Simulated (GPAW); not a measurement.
Runs of GPAW 26.7.0 on HgS. It takes space group F-43m (No. 216, cubic). Conventional cell: a = 5.852 Å, b = 5.852 Å, c = 5.852 Å, α = 90.00°, β = 90.00°, γ = 90.00°. Around Hg (site symmetry -43m) lie 4 S at 2.53 Å. S (site symmetry -43m) is surrounded by 4 Hg at 2.53 Å. Measurements of this composition are mostly on another form, of space group No. 152.

| task | level | potentials or basis | k mesh | cutoff (eV) | maxiter | convergence | mesh quality | gap on the mesh (eV) | V0 of scaled cells (Å³/atom) | B0 (GPa) |
| --- | --- | --- | --- | --- | --- | --- | --- | --- | --- | --- |
| single point | PBE | GPAW PAW data sets (gpaw-data 1.2.1), pw | 6 × 6 × 6 | 500 | 120 | default | not flagged | (a) | - | - |
| equation of state | AM05 | PAW data sets generated in the run's folder for this functional, pw | 6 × 6 × 6 | 600 | 150 | - | not flagged | - | 25.86 | 56 |
| single point | PBEsol0 | GPAW PAW data sets (gpaw-data 1.2.1), pw | 4 × 4 × 4 | 450 | 60 | - | coarse | 1.09 | - | - |
| equation of state | RPBE+D3(BJ) | the program's PAW data sets (release 1.2.1) made for this functional, pw | 6 × 6 × 6 | 600 | 150 | - | not flagged | - | (b) | 69 |

Alike in all rows: no spin polarisation; cell as given; smearing fermi-dirac 0.05 eV.

Question: Fill in the values left out.

Answer: (a) none; (b) 24.19.

Caveats: some runs use coarse meshes; the cutoff is short for stress and forces, so pressures can be off by a GPa or more (some runs); exact exchange converges slowly with the k mesh, and this mesh is small (some runs); the PAW data sets were made with another functional, which shifts forces and pressure a little (some runs); spin-orbit coupling is left out, which moves the levels of the heavy elements (some runs).

A k mesh can miss the band edges, and the runs leave out spin-orbit coupling on Hg.

Wall-clock times with 2 atoms in the input: PBE single point, 8.4 s; RPBE+D3(BJ) equation of state, 26 s; AM05 equation of state, 30 s; PBEsol0 single point, 25 min. They ran on one thread of AMD EPYC 9R45 (Zen 5) or Arm Neoverse V2. This isn't a like-for-like benchmark. The hosts were shared with other jobs, which can slow a run.
